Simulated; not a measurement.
# TaAgO3: a short molecular-dynamics run

A trajectory of TaAgO3, a database structure with 10 atoms that was not relaxed first: 60 steps of 3 fs under a Nosé-Hoover thermostat at 100 K.

Program: an electronic-structure code. Level of theory: DFT PBE, plane waves, PAW, scalar-relativistic, no spin polarisation. These are calculated values, not measurements.

The cell holds 10 atoms (Ag2O6Ta2): a = 5.609 Å, b = 5.609 Å, c = 5.657 Å, α = 119.72°, β = 90.00°, γ = 120.00°.

As a file:

```xyz
10
Lattice="5.6090 0.0000 0.0000 -2.8045 4.8576 0.0000 0.0000 -3.2384 4.6389" Properties=species:S:1:pos:R:3 pbc="T T T"
Ta    0.0000    0.0000    0.0000
Ta    2.8045   -1.6192    2.3195
O     3.1127    0.0471    3.4931
O     1.2073   -2.1854    3.4931
O     1.2890    2.1383    3.4931
O     1.5156    3.7575    1.1736
O    -0.3082    1.6663    1.1736
O     1.5972   -0.5662    1.1736
Ag    0.0000    0.0000    3.4680
Ag    2.8045    1.6192    1.1486
```

The structure above is the start of the run; the results belong to its end.

| quantity | value |
| --- | --- |
| length | 60 steps of 3 fs |
| temperature, first and last step | 100 and 105 K |
| temperature, second half | mean 89 K, from 44 to 115 K |
| potential energy, second half | +3 meV/atom from the start |
| largest change of the conserved energy | 0.09 meV/atom |
| mean square displacement, second half | O 0.053, Ag 0.007, Ta 0.004 Å² |

What this shows: Against a set 100 K the second half averages 89 K with a spread of 20 K (in equilibrium 10 atoms would scatter by about 27 K, over a far longer run). The conserved energy strays from its start by at most 0.09 meV/atom, 0.9 % of the mean kinetic energy, so a step of 3 fs is short enough over this time. The farthest move is 0.41 Å, against a mean nearest distance of 2.0 Å at the start: no atom has changed site so far. Averages from a run of 180 fs with 10 atoms are rough. The k-mesh is coarse for this cell.

Q: Write an input and a launch command for the first run that leads to these results.

The input that was used; it is not the only one that fits:

Input file input.yaml:

```yaml
crystal:
  lattice:
    - [5.60904066, 0.0, 0.0]
    - [-2.80452033, 4.8575717, -1.4e-06]
    - [0.0, -3.2383798, 4.63890993]
  atoms:
    - { symbol: Ta, position: [0.0, 0.0, 0.0] }
    - { symbol: Ta, position: [0.5, 0.0, 0.5] }
    - { symbol: O, position: [0.8108, 0.5117, 0.753] }
    - { symbol: O, position: [0.2413, 0.0521, 0.753] }
    - { symbol: O, position: [0.7009, 0.9422, 0.753] }
    - { symbol: O, position: [0.7413, 0.9422, 0.253] }
    - { symbol: O, position: [0.2009, 0.5117, 0.253] }
    - { symbol: O, position: [0.3108, 0.0521, 0.253] }
    - { symbol: Ag, position: [0.2492, 0.4984, 0.7476] }
    - { symbol: Ag, position: [0.7492, 0.4984, 0.2476] }
kpoints:
  mp_grid: { grid: [3, 4, 3] }
magnetization:
  spin_polarized: false
scf:
  occupations: { method: cold, width: 0.15 }
hamiltonian:
  pseudopotentials: { kind: paw }
  xc: pbe
basis:
  ecutwfc: 420
md:
  timestep: 3.0
  n_steps: 60
  ensemble: nvt_nose_hoover
  temperature: 100.0
  initial_velocities: maxwell_boltzmann
  seed: 378692
```

Launch:

```
$ dft run input.yaml --threads 2 --pin off --max-ram 2560MiB --backend cpu --events-out ev --progress --plain --runs-dir out
```

The run behind this (10 atoms in its input) took 2.3 min of wall time on 2 threads of AMD EPYC 9R14 (Zen 4). The host was shared, and the program was a development build.
